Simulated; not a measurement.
This script for a relaxation of cell and ions of Ba₂MgH₆, space group P-3m1 with the program, Python API holds a mistake.

The script, `run_vcrelax.py`:
```python
import dft as az
from ase import Atoms
from ase.neighborlist import neighbor_list
import matplotlib.pyplot as plt
import numpy as np

def edges_and_angles(cell):
    cell = np.asarray(cell)
    a, b, c = np.linalg.norm(cell, axis=1)
    cosines = cell[1] @ cell[2] / (b * c), cell[0] @ cell[2] / (a * c), cell[0] @ cell[1] / (a * b)
    return (a, b, c, *np.degrees(np.arccos(cosines)))


def main() -> None:
    system = (
        az.Lattice.from_parameters(5.717819, 5.717819, 4.53831, alpha=90, beta=90, gamma=120)
        .space_group(164)
        .atom("Ba", (2 / 3, 1 / 3, 0.267038))
        .atom("Mg", (0.0, 0.0, 0.0))
        .atom("H", (0.829634, 0.659269, 0.775327))
    )

    calc = (
        system.calculation()
        .basis(35 * az.Ry)
        .kpoints(density=2.8)
        .occupations("cold", width=0.02)
        .functional("PBEsol")
        .relax(max_steps=30, max_displacement=3.0, fix_cell=["shape"])
    )
    steps = []


    def follow(event):
        if event["event"] != "relax_step":
            return
        row = event["data"]
        steps.append(row)
        print(f"step {row['step']:3d}  E = {row['lagrangian_ev']:.5f} eV  largest force component = {row['allowed_force_max_ev_ang']:.4f} eV/A  P = {row['pressure_gpa']:.3f} GPa")


    res = calc.session().plan(threads=1).execute(on_event=follow)
    r = res.report

    first, last = steps[0], steps[-1]
    symbols = [site.symbol for site in res.lattice.sites]
    print(f"energy gained {first['lagrangian_ev'] - last['lagrangian_ev']:.4f} eV in {len(steps) - 1} steps")
    for label, vectors in (("before", first["cell_ang"]), ("after", res.lattice.cell_ang)):
        print(label, "a b c (A) {:.4f} {:.4f} {:.4f}  angles {:.2f} {:.2f} {:.2f}".format(*edges_and_angles(vectors)), f" V = {abs(np.linalg.det(vectors)):.3f} A^3")
    print("final stress xx yy zz (GPa, compression positive):", np.round(np.diag(r["stress_gpa"]), 3) + 0.0)

    print("relaxed fractional positions")
    for site in res.lattice.sites:
        print(f"  {site.symbol:2s}", " ".join(f"{v % 1:8.5f}" for v in np.round(site.position_frac, 5)))

    fig, (top, bottom) = plt.subplots(2, 1, sharex=True, figsize=(4.5, 4))
    top.plot([s["lagrangian_ev"] - last["lagrangian_ev"] for s in steps], "o-")
    top.set_ylabel("E - E(final) (eV)")
    bottom.semilogy([max(s["allowed_force_max_ev_ang"], 1e-6) for s in steps], "s-")
    bottom.set(xlabel="step", ylabel="largest force (eV/A)")
    fig.tight_layout()
    fig.savefig("relax.png", dpi=100)

    final = Atoms(symbols, positions=last["positions_ang"], cell=res.lattice.cell_ang, pbc=True)
    i, j, d = neighbor_list("ijd", final, 4.5)
    print("neighbours within 1.2 times the shortest distance of each atom (A)")
    for atom in range(len(final)):
        near = [m for m in np.argsort(d) if i[m] == atom]
        shell = [m for m in near if d[m] < 1.2 * d[near[0]]]
        print(f"{symbols[atom]}{atom} ({len(shell)}):", ", ".join(f"{symbols[j[m]]} {d[m]:.3f}" for m in shell))

    energy = r["free_energy_ev"]
    print("Ba2MgH6: {:.6f} eV = {:.6f} Ry = {:.6f} Ha".format(energy, energy / 13.605693, energy / 27.211386))
    print("Fermi level {:.4f} eV, {} k-points, {} symmetry operations".format(r["fermi_energy_ev"], r["n_kpoints"], r["n_symmetry_ops"]))


if __name__ == "__main__":
    main()
```

```console
$ python run_vcrelax.py
DeckWarning: atom 2 (H): snapped [0.829634, 0.659269, 0.775327] → [0.8296345, 0.659269, 0.775327] within snap_tolerance 1e-3; before the move an operation that keeps the special position carried it 5.72e-6 Å, the largest such distance
step   1  E = -13735.52651 eV  largest force component = 0.1167 eV/A  P = -2.023 GPa
step   2  E = -13735.38658 eV  largest force component = 0.5664 eV/A  P = 3.745 GPa
step   3  E = -13735.58214 eV  largest force component = 0.0582 eV/A  P = -0.369 GPa
step   4  E = -13735.58563 eV  largest force component = 0.0318 eV/A  P = -0.247 GPa
step   5  E = -13735.58625 eV  largest force component = 0.0253 eV/A  P = 0.176 GPa
step   6  E = -13735.58687 eV  largest force component = 0.0023 eV/A  P = -0.004 GPa
step   7  E = -13735.58595 eV  largest force component = 0.0023 eV/A  P = -0.012 GPa
energy gained 0.0594 eV in 6 steps
before a b c (A) 5.7178 5.7178 4.5383  angles 90.00 90.00 120.00  V = 128.495 A^3
after a b c (A) 5.6116 5.6116 4.4540  angles 90.00 90.00 120.00  V = 121.467 A^3
final stress xx yy zz (GPa, compression positive): [-0.029 -0.029  0.021]
relaxed fractional positions
  Ba  0.66667  0.33333  0.26742
  Ba  0.33333  0.66667  0.73258
  Mg  0.00000  0.00000  0.00000
  H   0.82632  0.65264  0.77271
  H   0.17368  0.34736  0.22729
  H   0.17368  0.82632  0.22729
  H   0.34736  0.17368  0.77271
  H   0.65264  0.82632  0.22729
  H   0.82632  0.17368  0.77271
neighbours within 1.2 times the shortest distance of each atom (A)
Ba0 (12): H 2.695, H 2.695, H 2.695, H 2.734, H 2.734, H 2.734, H 2.812, H 2.812, H 2.812, H 2.812, H 2.812, H 2.812
Ba1 (12): H 2.695, H 2.695, H 2.695, H 2.734, H 2.734, H 2.734, H 2.812, H 2.812, H 2.812, H 2.812, H 2.812, H 2.812
Mg2 (6): H 1.968, H 1.968, H 1.968, H 1.968, H 1.968, H 1.968
H3 (1): Mg 1.968
H4 (1): Mg 1.968
H5 (1): Mg 1.968
H6 (1): Mg 1.968
H7 (1): Mg 1.968
H8 (1): Mg 1.968
Ba2MgH6: -13735.585946 eV = -1009.546955 Ry = -504.773478 Ha
Fermi level 7.1760 eV, 13 k-points, 12 symmetry operations
```
(Warnings from the package without file and line.)

No error stopped it. What is wrong with the input all the same?

The fault: step far too long. Mended:

```diff
--- before
+++ after
@@ -28,3 +28,3 @@
         .functional("PBEsol")
-        .relax(max_steps=30, max_displacement=3.0, fix_cell=["shape"])
+        .relax(max_steps=30, fix_cell=["shape"])
     )
```

With that change:

```console
$ python run_vcrelax.py
DeckWarning: atom 2 (H): snapped [0.829634, 0.659269, 0.775327] → [0.8296345, 0.659269, 0.775327] within snap_tolerance 1e-3; before the move an operation that keeps the special position carried it 5.72e-6 Å, the largest such distance
step   1  E = -13735.52651 eV  largest force component = 0.1167 eV/A  P = -2.023 GPa
step   2  E = -13735.38658 eV  largest force component = 0.5664 eV/A  P = 3.745 GPa
step   3  E = -13735.58214 eV  largest force component = 0.0582 eV/A  P = -0.369 GPa
step   4  E = -13735.58614 eV  largest force component = 0.0188 eV/A  P = -0.127 GPa
step   5  E = -13735.58663 eV  largest force component = 0.0147 eV/A  P = 0.062 GPa
step   6  E = -13735.58687 eV  largest force component = 0.0025 eV/A  P = 0.007 GPa
step   7  E = -13735.58594 eV  largest force component = 0.0025 eV/A  P = -0.002 GPa
energy gained 0.0594 eV in 6 steps
before a b c (A) 5.7178 5.7178 4.5383  angles 90.00 90.00 120.00  V = 128.495 A^3
after a b c (A) 5.6115 5.6115 4.4539  angles 90.00 90.00 120.00  V = 121.457 A^3
final stress xx yy zz (GPa, compression positive): [-0.02  -0.02   0.035]
relaxed fractional positions
  Ba  0.66667  0.33333  0.26724
  Ba  0.33333  0.66667  0.73276
  Mg  0.00000  0.00000  0.00000
  H   0.82631  0.65263  0.77287
  H   0.17369  0.34737  0.22713
  H   0.17369  0.82631  0.22713
  H   0.34737  0.17369  0.77287
  H   0.65263  0.82631  0.22713
  H   0.82631  0.17369  0.77287
neighbours within 1.2 times the shortest distance of each atom (A)
Ba0 (12): H 2.694, H 2.694, H 2.694, H 2.735, H 2.735, H 2.735, H 2.812, H 2.812, H 2.812, H 2.812, H 2.812, H 2.812
Ba1 (12): H 2.694, H 2.694, H 2.694, H 2.735, H 2.735, H 2.735, H 2.812, H 2.812, H 2.812, H 2.812, H 2.812, H 2.812
Mg2 (6): H 1.968, H 1.968, H 1.968, H 1.968, H 1.968, H 1.968
H3 (1): Mg 1.968
H4 (1): Mg 1.968
H5 (1): Mg 1.968
H6 (1): Mg 1.968
H7 (1): Mg 1.968
H8 (1): Mg 1.968
Ba2MgH6: -13735.585944 eV = -1009.546955 Ry = -504.773478 Ha
Fermi level 7.1766 eV, 13 k-points, 12 symmetry operations
```
(Warnings from the package without file and line.)

Notes:
- Absolute energies stand on the zero of these potentials, so only differences at equal settings mean something. A total without «per atom» is that of the cell as typed.
- The zero of the levels is a convention of the potentials, so an absolute Fermi energy is no work function.
- Energies along a relaxation are free energies. Rows at an unchanged volume are solved on a plane-wave basis chosen afresh for that cell, so the energy jumps there and such rows are no steps of the walk.
- In a crystal with a gap the Fermi level's place inside it depends on smearing and mesh.
- The structure comes from a database of computed cells and needn't be a stable or known phase.
- Finished in 15 s on 1 thread of AMD EPYC 7R43 64-Core Processor (Zen 3) (shared host), peak memory 0.59 GiB.

(Lines on the test bed's own set-up are left out of the output.)
